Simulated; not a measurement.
The cell is COD entry 2300553, as deposited and not checked against the literature; nothing was relaxed.

An input for ThP: DFT, PBE, all-electron LAPW, scalar-relativistic.

```yaml
crystal:
  lattice:
    - [0.0, 2.9135, 2.9135]
    - [2.9135, 0.0, 2.9135]
    - [2.9135, 2.9135, 0.0]
  atoms:
    - { symbol: Th, position: [0.0, 0.0, 0.0] }
    - { symbol: P, position: [0.5, 0.5, 0.5] }
kpoints:
  mp_grid: { grid: [12, 12, 12] }
  band_path:
    path:
      - [0.0, 0.0, 0.0]
      - [0.5, 0.0, 0.5]
      - [0.625, 0.25, 0.625]
      - [0.375, 0.375, 0.75]
      - [0.0, 0.0, 0.0]
      - [0.5, 0.5, 0.5]
      - [0.5, 0.25, 0.75]
      - [0.5, 0.0, 0.5]
    npoints: 8
scf:
  occupations: { method: fermi_dirac, width: 0.03 }
hamiltonian:
  xc: pbe
  pseudopotentials: { kind: all_electron, lapw: { basis_error: 0.00025 } }
output:
  forces: true
  stress: true
  eigenvalues: true
  fatbands: true
  populations: true
  dos: { projected: true, de: 0.2, e_range: [-14, 8] }
```

Set-up and iterations as logged by the program (the results part is left out, to be predicted):

```
Th: projections on atomic orbitals take those of the free atom 1s2 2s2 2p6 3s2 3p6 3d10 4s2 4p6 4d10 4f14 5s2 5p6 5d10 5f0 6s2 6p6 6d2 7s2, of charge +0.00 (hamiltonian.pseudopotentials.projection_atoms)
P: projections on atomic orbitals take those of the free atom 1s2 2s2 2p6 3s2 3p3, of charge +0.00 (hamiltonian.pseudopotentials.projection_atoms)
LAPW: plane waves up to 7.107 Å⁻¹, error target 2.5e-4 eV per atom; small_component_spin mean_spin; P in spheres of 1.303 Å, 13 of its electrons in bands, Dirac shells []; Th in spheres of 1.611 Å, 30 of its electrons in bands, Dirac shells []
Engine: dft
Pseudopotentials: kind: all_electron
Pseudopotential: Th, LAPW, valence charge 30, Koelling and Harmon's equation, gaussian nucleus
Pseudopotential: P, LAPW, valence charge 13, Koelling and Harmon's equation, gaussian nucleus
Functional definition: PBE
  parameter kappa = 0.804
  parameter beta = 0.06672455060314922
  exchange = pbe_x(kappa = kappa, mu = beta*pi^2/3)
  correlation = pbe_c(beta = beta)
Crystal: 2 atoms, lattice volume = 49.462 Å³
Basis set: ecut = 192.4651753634921 eV, 307 PW (Γ), exchange–correlation at level 2
Bands: 26, of which v1, the nominal top of the filled ones, is band 22 counted from 1 (21 counted from 0)
Symmetry: 48 space group operations
Space group: Fm-3m (ITA 225), of the structure as read, at distance tolerance 3.7e-5 Å
k-points: 72 of 1728
Non-local potential: Th, projectors of the file, none
Non-local potential: P, projectors of the file, none
Initial density: superposition of atomic densities (chi_scale 0.1, normalization cell, long waves kept (reshape's long-wave potential 0.00 eV rms))
Initial wavefunctions: plane waves of lowest kinetic energy (no species holds an atomic orbital)
Functional: x = pbe(κ = 0.804, μ = 0.2195149727645171), c = pbe(β = 0.06672455060314922)
iter 1 solved again at ethr=2.15e-3 eV; its pass at ethr=1.00e-1 eV (dr2=9.26e-1 eV) is discarded
SCF iter   1: F=—  HF=-728615.158131 eV  |F-HF|=—  |Δ(HF+E_count)|=         —  Δρ=2.97e-2  dr2=9.26e-1  ethr=2.15e-3  ⟨swp⟩=2.0  Hψ=12246  notcnv=0
SCF iter   2: F=—  HF=-728614.986527 eV  |F-HF|=—  |Δ(HF+E_count)|=   1.72e-1  Δρ=1.90e-2  dr2=3.93e-1  ethr=2.15e-3  ⟨swp⟩=2.0  Hψ=6152  notcnv=0
SCF iter   3: F=—  HF=-728614.923374 eV  |F-HF|=—  |Δ(HF+E_count)|=   6.32e-2  Δρ=7.62e-3  dr2=6.58e-2  ethr=9.15e-4  ⟨swp⟩=2.0  Hψ=5607  notcnv=0
iter 4 solved again at ethr=1.15e-6 eV; its pass at ethr=1.53e-4 eV (dr2=4.96e-4 eV) is discarded
SCF iter   4: F=—  HF=-728614.921795 eV  |F-HF|=—  |Δ(HF+E_count)|=         —  Δρ=1.08e-3  dr2=4.87e-4  ethr=1.15e-6  ⟨swp⟩=2.8  Hψ=9858  notcnv=0
the basis was enlarged: its passes take 411.5 KiB over the memory plan, 1 of 1 planned eigensolver slots
SCF iter   5: F=—  HF=-728614.920484 eV  |F-HF|=—  |Δ(HF+E_count)|=   1.31e-3  Δρ=6.11e-4  dr2=1.39e-4  ethr=1.13e-6  ⟨swp⟩=2.9  Hψ=5966  notcnv=0
SCF iter   6: F=—  HF=-728614.920466 eV  |F-HF|=—  |Δ(HF+E_count)|=   1.86e-5  Δρ=3.12e-4  dr2=8.52e-5  ethr=3.23e-7  ⟨swp⟩=3.0  Hψ=5942  notcnv=0
SCF iter   7: F=—  HF=-728614.920460 eV  |F-HF|=—  |Δ(HF+E_count)|=   6.10e-6  Δρ=1.25e-4  dr2=1.16e-5  ethr=1.98e-7  ⟨swp⟩=2.2  Hψ=5693  notcnv=0
SCF iter   8: F=—  HF=-728614.920459 eV  |F-HF|=—  |Δ(HF+E_count)|=   8.58e-7  Δρ=4.26e-5  dr2=1.64e-6  ethr=2.69e-8  ⟨swp⟩=2.0  Hψ=5673  notcnv=0
SCF iter   9: F=—  HF=-728614.920459 eV  |F-HF|=—  |Δ(HF+E_count)|=   1.98e-8  Δρ=1.85e-5  dr2=2.94e-7  ethr=3.82e-9  ⟨swp⟩=2.1  Hψ=5678  notcnv=0
SCF iter  10: F=-728614.920459 eV  HF=-728614.920459 eV  |F-HF|=5.24e-8  |Δ(HF+E_count)|=   3.57e-8  Δρ=6.55e-6  dr2=4.67e-8  ethr=6.84e-10  ⟨swp⟩=2.4  Hψ=5702  notcnv=0
```

Question: What pressure will this run report?

Answer: 1.80 GPa (positive in compression).

Question: Is there a band gap?

Answer: none: with an odd electron count and no spin polarisation the bands can't all be full, a metal in this set-up (spin order or a larger cell could open a gap).

Cost: the run behind this (2 atoms in its input) took 47 s of wall time on one thread (processor not recorded). The program was a development build.
